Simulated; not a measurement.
Calculated with an electronic-structure code: Yb3SnO, settings compared

Run with:

```bash
dft run input.yaml --threads 1 --pin off --max-ram 2560MiB --backend cpu --events-out ev --progress --plain --runs-dir out
```

input.yaml:

```yaml
crystal:
  lattice:
    - [4.87296, 0.0, 0.0]
    - [0.0, 4.87296, 0.0]
    - [0.0, 0.0, 4.87296]
  atoms:
    - { symbol: Sn, position: [0.0, 0.0, 0.0] }
    - { symbol: O, position: [0.5, 0.5, 0.5] }
    - { symbol: Yb, position: [0.0, 0.5, 0.5] }
    - { symbol: Yb, position: [0.5, 0.0, 0.5] }
    - { symbol: Yb, position: [0.5, 0.5, 0.0] }
  symmetry: { tolerance: 0.0003 }
kpoints:
  mp_grid: { grid: [4, 4, 4], shift: [0, 0, 0] }
magnetization:
  spin_polarized: false
scf:
  occupations: { method: fermi_dirac }
hamiltonian:
  pseudopotentials: { kind: paw }
  xc: pbe
basis:
  ecutwfc: 420
output:
  forces: true
  stress: true
  eigenvalues: true
  write_density: true
  write_potential: true
  elf: true
  volumetric_format: npy
```

Origin of the cell: a database entry, scaled a little.

The smearing width isn't typed, so it takes its default of 0.1 eV.

Output of this run (shortened):

```
Pseudopotentials: kind: paw
Pseudopotential: Sn, paw, valence charge 14, recommended cutoff 420 eV (normal), Sn.paw
Pseudopotential: O, paw, valence charge 6, recommended cutoff 420 eV (normal), O.paw
Pseudopotential: Yb, paw, valence charge 24, recommended cutoff 420 eV (normal), Yb.paw
Functional definition: PBE
  exchange = pbe_x(kappa = kappa, mu = beta*pi^2/3)
  correlation = pbe_c(beta = beta)
Crystal: 5 atoms, lattice volume = 115.712 Å³
Basis set: ecut = 420 eV, 2301 PW (Γ), exchange–correlation on 72×72×72 points (8 copies of the dense FFT grid, shifted against one another)
Bands: 56, of which v1, the nominal top of the filled ones, is band 46 counted from 1 (45 counted from 0)
Symmetry: 48 space group operations
Space group: Pm-3m (ITA 221), of the structure as read, at distance tolerance 1.5e-3 Å
[… 7 lines left out …]
Initial density: superposition of atomic densities (neutral atoms: chi_scale 0, normalization atom), corrected by the library's trained network
Functional: x = pbe(κ = 0.804, μ = 0.219515), c = pbe(β = 0.066725)
SCF iter   1: F=—  HF=-47981.968369 eV  Δρ=2.90e-3  dr2=1.11e-2
SCF iter   2: F=—  HF=-47981.953477 eV  Δρ=1.26e-3  dr2=3.03e-3
SCF iter   3: F=—  HF=-47981.950431 eV  Δρ=5.00e-4  dr2=8.02e-4
SCF iter   4: F=—  HF=-47981.950353 eV  Δρ=1.94e-4  dr2=1.47e-4
SCF iter   5: F=—  HF=-47981.950311 eV  Δρ=9.64e-5  dr2=1.54e-5  defer=1
SCF iter   6: F=—  HF=-47981.950142 eV  Δρ=4.40e-5  dr2=3.84e-6  defer=1
SCF iter   7: F=—  HF=-47981.950142 eV  Δρ=1.98e-5  dr2=6.52e-7
SCF iter   8: F=—  HF=-47981.950142 eV  Δρ=7.49e-6  dr2=7.08e-8
SCF iter   9: F=-47981.950142 eV  HF=-47981.950142 eV  Δρ=2.74e-6  dr2=1.07e-8
SCF 1 converged in 9 iterations: F = -47981.950142 eV  dr2 = 1.07e-8
SCF converged after 9 iterations
Free energy (F): -47981.950142 eV
Harris-Foulkes:  -47981.950142 eV  (|F-HF|=1.11e-8)
Internal energy: -47981.780773 eV  (E = F + TS)
E sigma→0 (E₀):  -47981.865457 eV
Entropy (-TS):   -0.169369 eV (-33.874 meV/atom)
Fermi energy:    13.601052 eV
--- Per-component energies (eV) ---
  E_band       = 174.116219
  E_kinetic    = 1433.284344
  E_local      = -18969.812350  (includes V_loc(G=0)·N_el)
  E_nonlocal   = 1659.975208
  E_hartree    = 8447.924773
  E_xc         = -949.999069
  E_vxc        = -805.646098  (∫ρ·V_xc dr)
  E_paw        = -26355.444979  (= ΣΔE_a)
  E_vpaw       = -39.536365  (= ΣTr[D̂ρ^β])
  E_aug_tail   = 0.002425  (compensation charges beyond the density's cutoff)
  E_ewald      = -13247.711125
  E_smearing   = -0.169369  (= −TS)
  Σ components = -47981.950142   (vs F -47981.950142, Δ=0.00e0)
--- Forces (eV/Å), atoms counted from 1 ---
  atom   1  Sn    -0.000000     0.000000    -0.000000
  atom   2  O      0.000000    -0.000000    -0.000000
  atom   3  Yb     0.000000     0.000000    -0.000000
  atom   4  Yb    -0.000000    -0.000000     0.000000
  atom   5  Yb     0.000000    -0.000000     0.000000
  max |Σ_I F_I| component: 0.0 eV/Å
--- Stress (GPa, compression-positive) ---
       -2.625712      -0.000000       0.000000
       -0.000000      -2.625712       0.000000
        0.000000       0.000000      -2.625712
  P = ⅓ Tr σ = -2.6257 GPa (-26.257 kbar)
```

The same input was run again with these changes:

1. `kpoints.mp_grid.grid` [4, 4, 4] → [6, 6, 6]
2. `scf.convergence.dr2_threshold` default → 1.0e-05
3. `scf.initial_density.chi_scale` default → 0.0

```tsv
run	end	SCF iterations	P (GPa)	max force component (eV/Å)	moment (μB)	ΔE(σ→0) (meV/atom)
base	converged	9	-2.63	0.000	–	0
1	converged	8	-2.52	0.000	–	-8.27
2	converged	7	-2.63	0.000	–	0.00
3	converged	10	-2.63	0.000	–	0.00
```

Energies are compared only where functional, datasets, charge and starting cell are the same.

Caveats of the base run: f shells without a U or exact exchange are poorly placed; no spin polarisation, so a magnetic state may lie lower; no spin-orbit coupling, though heavy elements are present; the k mesh is coarse if the cell is a metal.

Run 2: the SCF threshold is loose for forces.

Time of the base run: 4.9 s on 1 thread of Intel(R) Xeon(R) Platinum 8375C CPU @ 2.90GHz (Ice Lake), on a shared host, peak memory 0.46 GiB, from the program's own first density.
